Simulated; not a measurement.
## Na₂MoO₄ — ¹⁷O NMR of the central transition

Cell: a computed structure from the Materials Project (it need not be an observed phase).

Space group Fd-3m:1 (No. 227); a = 9.0313 Å.

```
site  Wyckoff  site symmetry       x       y       z
  Na      16d           .-3m  0.1250  0.1250  0.6250
  Mo       8a           -43m  0.5000  0.5000  0.0000
   O      32e            .3m  0.8633  0.8633  0.3633
```

One atom of each set is listed; the run and its k-mesh use a cell of 14 atoms with edges of 6.39, 6.39, 6.39 Å.

All values are calculated (DFT, PBE, plane waves and PAW, scalar-relativistic, 420 eV cutoff, Γ-centred 4×4×4 k-points, Fermi–Dirac smearing 0.02 eV), not measured.

¹⁷O has I = 5/2 and Q = -25.58 mb (Pyykkö 2018); at 11.7 T its Larmor frequency is ν₀ = 67.6 MHz. Only the quadrupole interaction is simulated: positions count from each site's isotropic chemical shift, and J coupling is left out, as are shift anisotropy and dipolar coupling, which fast spinning averages.

Simulated pattern of one O site (fast magic-angle spinning, Gaussian broadening 0.02 kHz):

offset (kHz), height and a bar:
```
  -0.4726          0 
  -0.4615          1 
  -0.4504          3 #
  -0.4393          5 #
  -0.4282          5 ##
  -0.4171          5 ##
  -0.4060          5 ##
  -0.3949          5 ##
  -0.3838          6 ##
  -0.3727          6 ##
  -0.3616          6 ##
  -0.3505          6 ##
  -0.3394          6 ##
  -0.3283          6 ##
  -0.3172          6 ##
  -0.3061          8 ##
  -0.2950         23 #######
  -0.2839         64 ###################
  -0.2728         76 #######################
  -0.2617         58 #################
  -0.2506         48 ##############
  -0.2395         43 #############
  -0.2284         40 ############
  -0.2173         38 ###########
  -0.2062         37 ###########
  -0.1951         37 ###########
  -0.1840         36 ###########
  -0.1729         37 ###########
  -0.1618         37 ###########
  -0.1507         39 ############
  -0.1396         40 ############
  -0.1285         42 #############
  -0.1174         45 ##############
  -0.1063         50 ###############
  -0.0952         59 ##################
  -0.0841         77 #######################
  -0.0730        100 ##############################
  -0.0619         70 #####################
  -0.0508         16 #####
  -0.0397          1
```

Problem. Which |C_Q| and η does the pattern imply?

Solution. The pattern spans 0.388 kHz before broadening and its centre of gravity is at -0.181 kHz, which fixes P_Q; the places of the horns and steps fix η. That gives P_Q = 1.43 MHz, |C_Q| = 1.43 MHz and η = 0.00. The sign of C_Q can't be read from the pattern.

An axis of threefold or higher order runs through O, so V_zz lies along it and η is zero.

At this cell the principal stresses reach 5 GPa in size with PBE, which can matter for small gradients. The largest force is 0.3 eV/Å, so the atoms aren't at the calculated equilibrium and relaxing them would move these values. Without spin–orbit coupling (the program notes it for Mo) the gradients can shift by some per cent, and by up to a factor of two, as the program warns.

Hardware: 1 thread of Arm Neoverse V1 (aarch64; 8 cores open to the job, memory cap 2.5 GiB, no GPU), a shared host with a load of 0.3 a core. Wall time 9.4 s, CPU time 9.4 s, peak memory 0.51 GiB.
